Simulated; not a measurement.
**CsAu: do energies and stresses tell the same story?**

These are results of DFT PBE, scalar-relativistic, plane waves, PAW, not measurements.

Settings: cutoff 420 eV, Γ-centred mesh 6×6×6 on the computed 2-atom cell, Gaussian smearing of 0.02 eV; no spin polarisation.

Relaxed cell: Pm-3m, a = 4.373 Å, b = 4.373 Å, c = 4.373 Å, α = 90.00°, β = 90.00°, γ = 90.00°, 2 atoms in the primitive cell.

Energies at zero smearing and pressures from the stress tensor, at volumes with shape and atoms relaxed:
| V (Å³/atom) | E − E(first) (meV/atom) | P (GPa) |
| --- | --- | --- |
| 36.792 | 0.00 | 1.792 |
| 38.046 | -11.72 | 1.217 |
| 39.301 | -19.31 | 0.738 |
| 40.555 | -23.48 | 0.338 |
| 41.809 | -24.77 | 0.002 |
| 43.064 | -23.66 | -0.279 |
| 44.318 | -20.52 | -0.515 |
| 45.990 | -13.75 | -0.772 |

Q: Check P = −dE/dV between neighbouring volumes, and get the bulk modulus from the pressures alone.

A: With 1 eV/Å³ = 160.2 GPa:
| middle V (Å³/atom) | −ΔE/ΔV (GPa) | mean P (GPa) |
| --- | --- | --- |
| 37.419 | 1.496 | 1.505 |
| 38.674 | 0.970 | 0.978 |
| 39.928 | 0.532 | 0.538 |
| 41.182 | 0.165 | 0.170 |
| 42.436 | -0.142 | -0.138 |
| 43.691 | -0.400 | -0.397 |
| 45.154 | -0.649 | -0.644 |

The two differ by 0.008 GPa at most. The mean of two end pressures misses the average over a step by about ΔV² P″/12, up to 0.009 GPa here; with that taken off 0.001 GPa remains. Around V = 41.809 Å³/atom, the two neighbours give B = −V ΔP/ΔV = 41.809 × 0.617 / 2.509 = 10.3 GPa, against B0 = 10.2 GPa from the Birch–Murnaghan fit of the energies.

Spin–orbit coupling is left out, which can shift energies with elements as heavy as these.

Wall-clock times with 2 atoms in the input, where recorded: PBE single point (8 runs), 3.7 to 36 s each; PBE cell relaxation, 8.9 s. They ran on one thread of Intel Xeon at 2.5 GHz (Skylake/Cascade Lake). Launch command: `dft run input.yaml --threads 1 --pin off --max-ram 2560MiB --backend cpu --events-out ev --progress --plain --runs-dir out`. This isn't a like-for-like benchmark. The hosts were shared with other jobs. The program was a development build.
